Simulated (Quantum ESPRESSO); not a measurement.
TiTeSe under changes of volume

One of the cells (26.010 Å³/atom); the others are scaled copies at fixed shape and fractional positions:

```xyz
3
Lattice="3.6851 0.0000 0.0000 -1.8426 3.1914 0.0000 0.0000 0.0000 6.6348" Properties=species:S:1:pos:R:3 pbc="T T T"
Te    1.8426    1.0638    1.6698
Se    0.0000    2.1276    5.1062
Ti    0.0000    0.0000    6.4935
```

The cell comes from a database or a generator and needn't be the stable form of this composition.

* Program: Quantum ESPRESSO 7.5
* Functional: PBEsol
* Potentials or basis: GBRV 1.5 PBEsol
* Cutoff: 612 eV
* Density cutoff: 4898 eV
* k mesh: 8 × 8 × 4
* Occupations: fermi-dirac, width 0.05 eV
* Spin: no spin polarisation

| volume (Å³/atom) | energy over the lowest point (meV/atom) | pressure (GPa) | largest force (eV/Å) |
| --- | --- | --- | --- |
| 24.449 | 3.06 | 1.8 | 0.639 |
| 24.970 | 0.00 | 0.1 | 0.410 |
| 25.490 | 1.92 | -1.3 | 0.198 |
| 26.010 | 8.31 | -2.6 | 0.091 |
| 26.530 | 18.71 | -3.8 | 0.270 |
| 27.050 | ? | ? | ? |
| 27.571 | 49.98 | -5.8 | 0.595 |

Q: What does the run at 27.050 Å³/atom give?

A: Energy over the lowest point 32.72 meV/atom; pressure -4.8 GPa; largest force 0.438 eV/Å.

Worked out: A Birch-Murnaghan fit of order 3 (a polynomial in V^(-2/3)) to the other rows has its minimum at 25.02 Å³/atom with B0 = V·E''(V) = 73 GPa and B' = 4.2 at fixed shape and positions, which overstates the stiffness. It gives 32.71 meV/atom at 27.050 Å³/atom, against the run's 32.72, and -dE/dV = -4.8 GPa, against -4.8.

Energies are extrapolated to zero smearing.

Caveats: this functional lacks dispersion, which binds the layers, so the pressure and a relaxed spacing across them are unreliable.

Timing: 7 timed runs behind this (PBEsol single point; inputs of 3 atoms) took 29 to 32 s of wall time each (median 31 s), on 2 MPI ranks of Arm Neoverse V1. Launch command: `OMP_NUM_THREADS=1 mpirun -n 2 pw.x -nk 2 -in pw.in > pw.out`. The hosts were shared with other jobs.
